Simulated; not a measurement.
**Is this structure of Hf₂Au stable?**

Atoms and cell were relaxed at zero pressure (5.0 % in volume from the start). The relaxed cell:

```xyz
3
Lattice="0.0000 3.2496 0.0000 3.2496 0.0000 0.0000 1.6248 1.6248 -5.8683" Properties=species:S:1:pos:R:3 pbc="T T T"
Hf    1.6248    1.6248   -1.9058
Hf    3.2496    3.2496   -3.9625
Au    0.0000    0.0000    0.0000
```

Space group I4/mmm (No. 139); conventional cell a = 3.250 Å, b = 3.250 Å, c = 11.737 Å, α = 90.00°, β = 90.00°, γ = 90.00°.

Method: PBE, PAW datasets, plane waves to 420 eV, 9×9×9 Γ-centred mesh, fermi-dirac occupations of width 0.100 eV. Spin: none; no U, no spin-orbit coupling.

Question: Where does it lie against the elements?

Answer: -0.438 eV an atom at 0 K against the elements' lowest computed crystals and the free molecules of gases, with no empirical correction.

Question: Does it lie on the convex hull?

Answer: Among the phases that we computed and relaxed alike, the lowest mixture with other formulas is 33 % Hf + 67 % HfAu (shares of atoms). The cell lies 74 meV an atom below it, so this formula doesn't split. No lower structure of the same formula is in the table beyond the error of 20 meV, so it is stable at this level.

The start was: a database entry at a slightly scaled volume.

Caveats: differences under 20 meV an atom lie within the error of meshes and cutoff; no moments were allowed, so a magnetic state may lie lower; the relaxation keeps the start's symmetry, so a distorted cell may lie lower; no spin-orbit coupling, which can move compounds of heavy elements by tens of meV.

The run behind this (3 atoms in its input) took 25 s of wall time on 2 threads of AMD EPYC 9R45 (Zen 5), with a peak memory of 0.55 GiB. Launch command: `dft run input.yaml --threads 2 --pin off --max-ram 2560MiB --backend cpu --events-out ev --progress --plain --runs-dir out`. The host was shared, and the program was a development build.
